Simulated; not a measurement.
A relaxation computed with an electronic-structure code, from input to last step.

```yaml
crystal:
  lattice:
    - [3.925156012, 0.0, 0.0]
    - [-1.962578006, 3.3992848202, 0.0]
    - [0.0, 0.0, 6.4440131667]
  atoms:
    - { symbol: Ga, position: [0.6666666667, 0.3333333333, 0.5002244457] }
    - { symbol: Ga, position: [0.3333333333, 0.6666666667, 0.0002244457] }
    - { symbol: P, position: [0.6666666667, 0.3333333333, 0.8747765543] }
    - { symbol: P, position: [0.3333333333, 0.6666666667, 0.3747765543] }
basis:
  ecutwfc: 420
kpoints:
  mp_grid: { grid: [9, 9, 4] }
hamiltonian:
  xc: pbesol
scf:
  occupations: { method: gaussian, width: 0.02 }
output:
  forces: true
  stress: true
  eigenvalues: true
relax:
  adjacent_minimum: "off"
  f_tol: 0.01
  max_steps: 60
  cell: { stress_tol: 0.1 }
```

```bash
dft run input.yaml --threads 1 --pin off --max-ram 2560MiB --backend cpu --events-out ev --progress --plain --runs-dir out
```

Level of theory: DFT PBEsol, scalar-relativistic, plane waves, PAW.

Of 5 frames 5 are shown, positions in Å and forces in eV/Å; the SCF threshold varies from step to step. Steps run on the plane waves of an earlier cell, with a Pulay correction in the pressure. The basis is chosen afresh for the last frame, the zero of the energies, and at times for earlier ones too; energy and pressure step there, also at an unchanged geometry.

```xyz
4
Lattice="3.9252 0.0000 0.0000 -1.9626 3.3993 0.0000 0.0000 0.0000 6.4440" Properties=species:S:1:pos:R:3:forces:R:3 pbc="T T T" step=1 free_energy_over_end_meV_per_atom=22.81 pressure_GPa=-4.90
Ga    1.9626    1.1331    3.2235    0.0000    0.0000   -0.0092
Ga    0.0000    2.2662    0.0014    0.0000    0.0000   -0.0092
P     1.9626    1.1331    5.6371    0.0000    0.0000    0.0092
P     0.0000    2.2662    2.4151    0.0000    0.0000    0.0092
4
Lattice="3.8537 0.0000 0.0000 -1.9269 3.3374 0.0000 0.0000 0.0000 6.3521" Properties=species:S:1:pos:R:3:forces:R:3 pbc="T T T" step=2 free_energy_over_end_meV_per_atom=1.16 pressure_GPa=-1.32
Ga    1.9269    1.1125    3.1800    0.0000    0.0000   -0.0133
Ga    0.0000    2.2250    0.0039    0.0000    0.0000   -0.0133
P     1.9269    1.1125    5.5542    0.0000    0.0000    0.0133
P     0.0000    2.2250    2.3781    0.0000    0.0000    0.0133
4
Lattice="3.8313 0.0000 0.0000 -1.9156 3.3180 0.0000 0.0000 0.0000 6.3107" Properties=species:S:1:pos:R:3:forces:R:3 pbc="T T T" step=3 free_energy_over_end_meV_per_atom=-0.26 pressure_GPa=0.18
Ga    1.9156    1.1060    3.1583    0.0000    0.0000    0.0039
Ga    0.0000    2.2120    0.0030    0.0000    0.0000    0.0039
P     1.9156    1.1060    5.5189    0.0000    0.0000   -0.0039
P     0.0000    2.2120    2.3635    0.0000    0.0000   -0.0039
4
Lattice="3.8328 0.0000 0.0000 -1.9164 3.3193 0.0000 0.0000 0.0000 6.3187" Properties=species:S:1:pos:R:3:forces:R:3 pbc="T T T" step=4 free_energy_over_end_meV_per_atom=-0.28 pressure_GPa=0.00
Ga    1.9164    1.1064    3.1627    0.0000    0.0000    0.0039
Ga    0.0000    2.2129    0.0033    0.0000    0.0000    0.0039
P     1.9164    1.1064    5.5255    0.0000    0.0000   -0.0039
P     0.0000    2.2129    2.3662    0.0000    0.0000   -0.0039
4
Lattice="3.8328 0.0000 0.0000 -1.9164 3.3193 0.0000 0.0000 0.0000 6.3187" Properties=species:S:1:pos:R:3:forces:R:3 pbc="T T T" step=5 free_energy_over_end_meV_per_atom=0.00 pressure_GPa=0.00
Ga    1.9164    1.1064    3.1627    0.0000    0.0000    0.0039
Ga    0.0000    2.2129    0.0033    0.0000    0.0000    0.0039
P     1.9164    1.1064    5.5255    0.0000    0.0000   -0.0039
P     0.0000    2.2129    2.3662    0.0000    0.0000   -0.0039
```

It took 35 s on 1 thread of AMD EPYC 7R43 64-Core Processor (Zen 3), with other jobs on the host, peak memory 0.41 GiB.